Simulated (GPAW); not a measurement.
Input of a GPAW 26.7.0 run:

Contents of run.py:

```python
from ase import Atoms
from ase.dft.bandgap import bandgap
from ase.io import write
from ase.units import GPa
from gpaw import GPAW, PW

atoms = Atoms(['Te', 'In'],
              cell=[[3.882356, 0.0, 0.0],
                    [0.0, 3.882356, 0.0],
                    [0.0, 0.0, 3.882356]],
              scaled_positions=[[0.5, 0.5, 0.5],
                                [0.0, 0.0, 0.0]],
              pbc=True)

calc = GPAW(mode=PW(600),
            xc='PBE',
            kpts={'size': (7, 7, 7), 'gamma': True},
            occupations={'name': 'fermi-dirac', 'width': 0.05},
            nbands=18,
            convergence={'density': 1e-05, 'energy': 1e-05},
            maxiter=150,
            txt='gpaw.txt')
atoms.calc = calc
energy = atoms.get_potential_energy()
forces = atoms.get_forces()
stress = atoms.get_stress()
calc.write('gs.gpw')
write('result.traj', atoms)
print(f'Energy: {energy:.6f} eV')
print('Forces (eV/A):')
print(forces.round(4))
print('Stress (GPa):', (stress / GPa).round(3))
print('Fermi level:', round(calc.get_fermi_level(), 4), 'eV')
print(f'Gap: {bandgap(calc)[0]:.4f} eV, direct: {bandgap(calc, direct=True)[0]:.4f} eV')
```

Potentials or basis: GPAW PAW data sets (gpaw-data 1.2.1), pw.

The run is started by

```console
$ OMP_NUM_THREADS=1 python run.py
```

(1) What does it give for the band gap on the k mesh?

(2) What does it give for the pressure?

## Answers

(1) none (metal or under the smearing width).

(2) -0.2 GPa.

Time and hardware: the PBE single point behind this (2 atoms in its input) took 8.7 s of wall time on one thread of Intel Xeon Platinum 8581C (Emerald Rapids). The host was shared, so the time is rough.
